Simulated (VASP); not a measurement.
Wanted: the native input for a VASP 6.6.1 run.

| Item | Value |
| --- | --- |
| Task | single point |
| Functional | PBE |
| Dispersion | D3(BJ) |
| Potentials or basis | VASP PAW PBE potentials, release 64 (S, O, C) |
| Cutoff | 520 eV |
| k mesh | 7 × 7 × 7 |
| Occupations | methfessel-paxton, width 0.05 eV |
| Spin | no spin polarisation |
| Dipole correction | no |
| Further INCAR settings | ALGO = Fast; EDIFF = 1e-06; NBANDS = 15 |

The structure of CSO lies in POSCAR:

```
CSO
1.0
    3.2939890256      1.9017854506      2.0235195782
   -3.2939890256      1.9017854506      2.0235195782
    0.0000000000     -3.8035709013      2.0235195782
S O C
1 1 1
Direct
    0.5283709240      0.5423163441      0.5508252094
    0.9783198535      0.9932582888      1.0006068605
    0.7860962225      0.8006073671      0.8084189301
```

The cell comes from a database or a generator and needn't be the stable form of this composition.

The cell isn't the ideal one: atoms moved at random, drawn with an rms of 0.15 Å.

These files were run (other wordings do the same):

INCAR

```
SYSTEM = CSO
  PREC = Accurate
  ENCUT = 520
  EDIFF = 1E-6
  ISMEAR = 1
  SIGMA = 0.05
  LREAL = .FALSE.
  LASPH = .TRUE.
  NELM = 80
  ALGO = Fast
  ISIF = 2
  LWAVE = .FALSE.
  LCHARG = .TRUE.
  GGA = PE
  IVDW = 12
  LELF = .TRUE.
  LVHAR = .TRUE.
  NBANDS = 15
```

KPOINTS

```
Automatic mesh
0
G
  7 7 7
  0 0 0
```

Potentials or basis: VASP PAW PBE potentials, release 64 (S, O, C).

Run with:

```console
$ cat potpaw_PBE.64/S/POTCAR potpaw_PBE.64/O/POTCAR potpaw_PBE.64/C/POTCAR > POTCAR
$ mpirun -np 1 vasp_std > vasp.out
```

Results of the run:

- Pressure: -0.2 GPa
- Largest force: 1.017 eV/Å
- Band gap on the k mesh: 4.92 eV, indirect (least direct gap 5.05 eV)
- Dispersion energy per atom: -0.086 eV

Caveat: the standard files for N, O and F lose accuracy on very short bonds; an odd mesh through Γ misses points on the zone boundary, where band edges often lie; forces of over 1 eV/Å show positions far from the minimum, so gaps and moduli don't describe the material at rest.

It took 94 s on 1 thread of Intel(R) Xeon(R) Platinum 8488C (Sapphire Rapids) (shared host), peak memory 0.32 GiB.
